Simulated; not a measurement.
SiNi3: the effect of functional

Crystal: SiNi3.

```xyz
4
Lattice="3.4941 0.0000 0.0000 0.0000 3.4941 0.0000 0.0000 0.0000 3.4941" Properties=species:S:1:pos:R:3 pbc="T T T"
Ni    1.7471    1.7471    0.0000
Ni    1.7471    0.0000    1.7471
Ni    0.0000    1.7471    1.7471
Si    0.0000    0.0000    0.0000
```

The cell isn't the ideal one: volume scaled by 0.96.

Alike in all runs:

- Program: an electronic-structure code
- Task: single point
- Potentials or basis: all-electron LAPW, scalar-relativistic
- Cutoff: 292 eV (chosen from the basis error)
- Basis error allowed: 0.002 eV/atom
- k mesh: 8 × 8 × 8
- Occupations: fermi-dirac, width 0.05 eV
- Spin: collinear spin, ferromagnetic start
- Starting moments: [1.0, 1.0, 1.0, 0.0] μB

```tsv
functional	pressure (GPa)	moment (μB)
LDA	-13.0	0.00
PBEsol	-6.4	0.00
r2SCAN	?	?
```

Task: What does the run with functional r2SCAN give?

Result: Pressure -5.8 GPa; moment 0.16 μB.

Caveats: the starting moments weren't kept.

Wall times with 4 atoms in the input: LDA single point, 17 s; PBEsol single point, 18 s; r2SCAN single point, 42 s. They ran on 4 threads of Arm Neoverse V1. Each time covers all that its run computed. The hosts were shared, so the times are rough. The program was a development build.
